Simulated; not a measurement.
input.yaml

```yaml
crystal:
  lattice:
    - [2.7352375307, 0.0, 0.0]
    - [0.0, 2.7352375307, 0.0]
    - [0.0, 0.0, 3.7346786283]
  atoms:
    - { symbol: Nb, position: [0.0, 0.0, 0.0] }
    - { symbol: Rh, position: [0.5, 0.5, 0.5] }
basis:
  ecutwfc: 420
kpoints:
  mp_grid: { grid: [14, 14, 12] }
hamiltonian:
  xc: pbe
scf:
  occupations: { method: gaussian, width: 0.1 }
output:
  forces: true
  stress: true
  eigenvalues: true
  write_density: true
  write_potential: true
  elf: true
  volumetric_format: npy
relax:
  adjacent_minimum: "off"
  f_tol: 0.01
  max_steps: 30
  cell: { stress_tol: 0.1, fix: [volume] }
```

Command:
```bash
dft run input.yaml --threads 1 --pin off --max-ram 2560MiB --backend cpu --events-out ev --progress --plain --runs-dir out
```

All numbers below come from DFT PBE, scalar-relativistic, plane waves, PAW.

Abridged output:

```
Pseudopotentials: kind: paw
Pseudopotential: Nb, paw, valence charge 13, recommended cutoff 420 eV (normal)
Pseudopotential: Rh, paw, valence charge 17, recommended cutoff 420 eV (normal)
Functional definition: PBE
Crystal: 2 atoms, lattice volume = 27.941 Å³
Basis set: ecut = 420 eV, 553 PW (Γ), exchange–correlation on 40×40×50 points (8 copies of the dense FFT grid, shifted against one another)
Bands: 19, of which v1, the nominal top of the filled ones, is band 15 counted from 1 (14 counted from 0)
Symmetry: 16 space group operations
Space group: P4/mmm (ITA 123), of the structure as read, at distance tolerance 3.0e-5 Å
k-points: 252 of 2352
Initial density: superposition of atomic densities (neutral atoms: chi_scale 0, normalization atom), corrected by the library's trained network
Initial wavefunctions: pseudopotential atomic-orbital guess
Functional: x = pbe(κ = 0.804, μ = 0.21951497), c = pbe(β = 0.06672455)
SCF iter   1: F=—  HF=-10955.629441 eV  |F-HF|=—  |Δ(HF+E_count)|=         —  Δρ=8.31e-3  dr2=2.89e-2  ethr=1.77e-3  ⟨swp⟩=4.5  Hψ=19451  notcnv=0
SCF iter   2: F=—  HF=-10955.629181 eV  |F-HF|=—  |Δ(HF+E_count)|=   2.60e-4  Δρ=5.46e-3  dr2=1.53e-2  ethr=9.63e-5  ⟨swp⟩=1.0  Hψ=6804  notcnv=0
SCF iter   3: F=—  HF=-10955.627427 eV  |F-HF|=—  |Δ(HF+E_count)|=   1.75e-3  Δρ=9.31e-4  dr2=3.05e-4  ethr=5.10e-5  ⟨swp⟩=1.3  Hψ=4819  notcnv=0
SCF iter   4: F=—  HF=-10955.627403 eV  |F-HF|=—  |Δ(HF+E_count)|=   2.44e-5  Δρ=2.83e-4  dr2=1.82e-5  ethr=1.02e-6  ⟨swp⟩=2.0  Hψ=6371  notcnv=0
SCF iter   5: F=—  HF=-10955.627448 eV  |F-HF|=—  |Δ(HF+E_count)|=   4.50e-5  Δρ=6.48e-5  dr2=3.69e-7  ethr=6.06e-8  ⟨swp⟩=2.2  Hψ=6965  notcnv=0
SCF iter   6: F=-10955.627448 eV  HF=-10955.627448 eV  |F-HF|=5.15e-10  |Δ(HF+E_count)|=   3.29e-7  Δρ=6.61e-6  dr2=5.46e-9  ethr=3.33e-10  ⟨swp⟩=9.1  Hψ=30951  notcnv=0
SCF 1 converged in 6 iterations: F = -10955.627448 eV  dr2 = 5.46e-9
relax step   1: F+E_penalty+E_count = -10955.62744792 eV  Δ(F+E_penalty+E_count) = +0.000e0 eV  max|allowed force component| = 2.929e-29 eV/Å  Δτ_max = 0.0000 Å  P = +37.179 GPa  Ω = 27.941 Å³  fix = [volume]  reactions: volume +37.179 GPa (6 SCF iters, dr2 threshold 1.00e-7 eV, accepted)
Initial density: handed on by an earlier stage of this run
Initial wavefunctions: those handed on with the density
SCF iter   1: F=—  HF=-10955.627492 eV  |F-HF|=—  |Δ(HF+E_count)|=         —  Δρ=4.81e-4  dr2=9.82e-5  ethr=4.75e-7  ⟨swp⟩=2.0  Hψ=24570  notcnv=0
SCF iter   2: F=—  HF=-10955.627529 eV  |F-HF|=—  |Δ(HF+E_count)|=   3.75e-5  Δρ=2.00e-4  dr2=1.06e-5  ethr=3.27e-7  ⟨swp⟩=1.3  Hψ=4889  notcnv=0
SCF iter   3: F=—  HF=-10955.627528 eV  |F-HF|=—  |Δ(HF+E_count)|=   1.23e-6  Δρ=5.34e-5  dr2=7.93e-7  ethr=3.53e-8  ⟨swp⟩=1.7  Hψ=5144  notcnv=0
SCF iter   4: F=-10955.627528 eV  HF=-10955.627528 eV  |F-HF|=1.47e-8  |Δ(HF+E_count)|=   1.31e-7  Δρ=1.16e-5  dr2=2.83e-8  ethr=2.64e-9  ⟨swp⟩=2.1  Hψ=6644  notcnv=0
SCF iter   5: F=-10955.627528 eV  HF=-10955.627528 eV  |F-HF|=8.55e-11  |Δ(HF+E_count)|=   3.61e-9  Δρ=2.94e-6  dr2=1.08e-9  ethr=9.45e-11  ⟨swp⟩=2.1  Hψ=7331  notcnv=0
SCF iter   6: F=-10955.627528 eV  HF=-10955.627528 eV  |F-HF|=4.55e-11  |Δ(HF+E_count)|=  1.66e-10  Δρ=4.84e-7  dr2=6.61e-11  ethr=3.59e-12  ⟨swp⟩=4.2  Hψ=23946  notcnv=0
SCF 2 converged in 6 iterations: F = -10955.627528 eV  dr2 = 6.61e-11
relax step   2: F+E_penalty+E_count = -10955.62752778 eV  Δ(F+E_penalty+E_count) = -7.986e-5 eV  max|allowed force component| = 1.095e-29 eV/Å  Δτ_max = 0.0000 Å  P = +37.125 GPa  Ω = 27.941 Å³  energy of the carried Pulay correction = -1.164e-6 eV  fix = [volume]  reactions: volume +37.125 GPa (6 SCF iters, dr2 threshold 2.00e-7 eV, accepted)
SCF iter   1: F=—  HF=-10955.627504 eV  |F-HF|=—  |Δ(HF+E_count)|=         —  Δρ=1.54e-4  dr2=1.01e-5  ethr=4.79e-8  ⟨swp⟩=2.0  Hψ=24112  notcnv=0
SCF iter   2: F=—  HF=-10955.627553 eV  |F-HF|=—  |Δ(HF+E_count)|=   4.92e-5  Δρ=6.46e-5  dr2=1.08e-6  ethr=3.37e-8  ⟨swp⟩=1.3  Hψ=4888  notcnv=0
SCF iter   3: F=-10955.627553 eV  HF=-10955.627553 eV  |F-HF|=5.41e-8  |Δ(HF+E_count)|=   1.25e-7  Δρ=1.74e-5  dr2=8.30e-8  ethr=3.61e-9  ⟨swp⟩=1.7  Hψ=5188  notcnv=0
SCF iter   4: F=-10955.627553 eV  HF=-10955.627553 eV  |F-HF|=1.64e-9  |Δ(HF+E_count)|=   1.33e-8  Δρ=3.83e-6  dr2=3.10e-9  ethr=2.77e-10  ⟨swp⟩=2.1  Hψ=6603  notcnv=0
SCF iter   5: F=-10955.627553 eV  HF=-10955.627553 eV  |F-HF|=7.28e-12  |Δ(HF+E_count)|=  4.02e-10  Δρ=9.63e-7  dr2=1.16e-10  ethr=1.03e-11  ⟨swp⟩=2.1  Hψ=7342  notcnv=0
SCF iter   6: F=-10955.627553 eV  HF=-10955.627553 eV  |F-HF|=3.64e-12  |Δ(HF+E_count)|=  1.82e-11  Δρ=1.58e-7  dr2=6.93e-12  ethr=1.00e-12  ⟨swp⟩=4.4  Hψ=20973  notcnv=0
SCF 3 converged in 6 iterations: F = -10955.627553 eV  dr2 = 6.93e-12
relax step   3: F+E_penalty+E_count = -10955.62755255 eV  Δ(F+E_penalty+E_count) = -2.477e-5 eV  max|allowed force component| = 3.944e-30 eV/Å  Δτ_max = 0.0000 Å  P = +37.142 GPa  Ω = 27.941 Å³  energy of the carried Pulay correction = -7.856e-7 eV  fix = [volume]  reactions: volume +37.142 GPa (6 SCF iters, dr2 threshold 1.10e-7 eV, accepted)
Basis set: ecut = 420 eV, 553 PW (Γ), exchange–correlation on 40×40×54 points (8 copies of the dense FFT grid, shifted against one another)
Initial wavefunctions: pseudopotential atomic-orbital guess (no wavefunctions were taken with the density)
SCF iter   1: F=—  HF=-10955.627554 eV  |F-HF|=—  |Δ(HF+E_count)|=         —  Δρ=5.94e-6  dr2=1.43e-9  ethr=4.06e-8  ⟨swp⟩=3.0  Hψ=32151  notcnv=0
SCF iter   2: F=—  HF=-10955.627552 eV  |F-HF|=—  |Δ(HF+E_count)|=   1.64e-6  Δρ=2.35e-6  dr2=2.45e-10  ethr=4.77e-12  ⟨swp⟩=3.1  Hψ=10527  notcnv=0
SCF iter   3: F=-10955.627552 eV  HF=-10955.627552 eV  |F-HF|=4.00e-11  |Δ(HF+E_count)|=  2.98e-10  Δρ=7.45e-7  dr2=2.14e-11  ethr=1.00e-12  ⟨swp⟩=2.6  Hψ=7963  notcnv=0
SCF iter   4: F=-10955.627552 eV  HF=-10955.627552 eV  |F-HF|=3.64e-12  |Δ(HF+E_count)|=  4.37e-11  Δρ=2.06e-7  dr2=1.48e-12  ethr=1.00e-12  ⟨swp⟩=1.0  Hψ=4788  notcnv=0
SCF iter   5: F=-10955.627552 eV  HF=-10955.627552 eV  |F-HF|=1.82e-12  |Δ(HF+E_count)|=    0.00e0  Δρ=2.30e-8  dr2=1.23e-13  ethr=1.00e-12  ⟨swp⟩=1.0  Hψ=4788  notcnv=0
SCF iter   6: F=-10955.627552 eV  HF=-10955.627552 eV  |F-HF|=0.00e0  |Δ(HF+E_count)|=  3.64e-12  Δρ=6.65e-9  dr2=5.84e-15  ethr=1.00e-12  ⟨swp⟩=1.0  Hψ=4788  notcnv=0
SCF iter   7: F=-10955.627552 eV  HF=-10955.627552 eV  |F-HF|=3.64e-12  |Δ(HF+E_count)|=    0.00e0  Δρ=1.38e-9  dr2=2.21e-16  ethr=1.00e-12  ⟨swp⟩=2.9  Hψ=13813  notcnv=0
SCF 4 converged in 7 iterations: F = -10955.627552 eV  dr2 = 2.21e-16
SCF converged after 7 iterations
Free energy (F): -10955.627552 eV
Harris-Foulkes:  -10955.627552 eV  (|F-HF|=3.64e-12)
Internal energy: -10955.620193 eV  (E = F + TS)
E sigma→0 (E₀):  -10955.623873 eV
Entropy (-TS):   -0.007359 eV (-3.679 meV/atom)
Fermi energy:    23.132355 eV
--- Per-component energies (eV) ---
  E_band       = -79.481727
  E_kinetic    = 979.497502
  E_local      = -2196.762490  (includes V_loc(G=0)·N_el)
  E_nonlocal   = 474.191164
  E_hartree    = 770.415092
  E_xc         = -401.927736
  E_vxc        = -497.579492  (∫ρ·V_xc dr)
  E_paw        = -6660.844629  (= ΣΔE_a)
  E_vpaw       = -379.659475  (= ΣTr[D̂ρ^β])
  E_aug_tail   = 0.000880  (compensation charges beyond the density's cutoff)
  E_ewald      = -3920.189977
  E_smearing   = -0.007359  (= −TS)
--- Forces (eV/Å), atoms counted from 1 ---
  atom   1  Nb     0.00000000     0.00000000     0.00000000
  atom   2  Rh     0.00000000     0.00000000     0.00000000
--- Stress (GPa, compression-positive) ---
       37.141107       0.000000       0.000000
        0.000000      37.141107       0.000000
        0.000000       0.000000      37.141993
  P = ⅓ Tr σ = 37.1414 GPa (371.414 kbar)
--- Band table (eV; the first three rows and the last of 252) ---
  k-point 0: bands = ["-55.5220", "-31.5683", "-23.5423", "-23.2368", "-23.2368", "-7.6816", "-6.9513", "-6.9513", "15.6980", "16.9044", "17.4368", "20.6200", "20.6200", "21.8708", "22.5052", "24.3634", "27.8825", "27.8825", "27.9096"]
  k-point 1: bands = ["-55.5220", "-31.5691", "-23.5404", "-23.2367", "-23.2367", "-7.6917", "-6.9522", "-6.9522", "15.8101", "16.9757", "17.4804", "20.6646", "20.6646", "21.7767", "22.5159", "24.2358", "27.6349", "27.6865", "27.6865"]
  k-point 2: bands = ["-55.5219", "-31.5713", "-23.5351", "-23.2363", "-23.2363", "-7.7190", "-6.9545", "-6.9545", "16.1349", "17.1825", "17.6080", "20.7935", "20.7935", "21.5150", "22.5456", "23.8615", "26.9279", "27.1865", "27.1865"]
  k-point 251: bands = ["-55.4583", "-31.2109", "-23.5409", "-23.5409", "-23.4683", "-8.1698", "-8.1698", "-7.4742", "18.4497", "19.0254", "19.6154", "19.6154", "20.9711", "20.9711", "21.6045", "23.9641", "26.0827", "30.1617", "32.8173"]
--- Relaxed structure (3 steps of the walk, 3 accepted, 1 SCFs on fresh bases) ---
  F+E_penalty+E_count = -10955.62755196 eV   max|allowed force component| = 1.183e-29 eV/Å   (the final SCF, on the basis selected at the relaxed cell)
  cell:  # Å, volume = 27.9411 Å³
    - [2.73270862, 0.0, 0.0]
    - [0.0, 2.73270862, 0.0]
    - [0.0, 0.0, 3.74159412]
  atoms:
    - { symbol: Nb, position: [0.0, 0.0, 0.0] }
    - { symbol: Rh, position: [0.49999999, 0.49999999, 0.49999999] }
```

The relaxation met its thresholds.

It took 36 s on 1 thread of Arm Neoverse V1, with other jobs on the host, peak memory 0.41 GiB.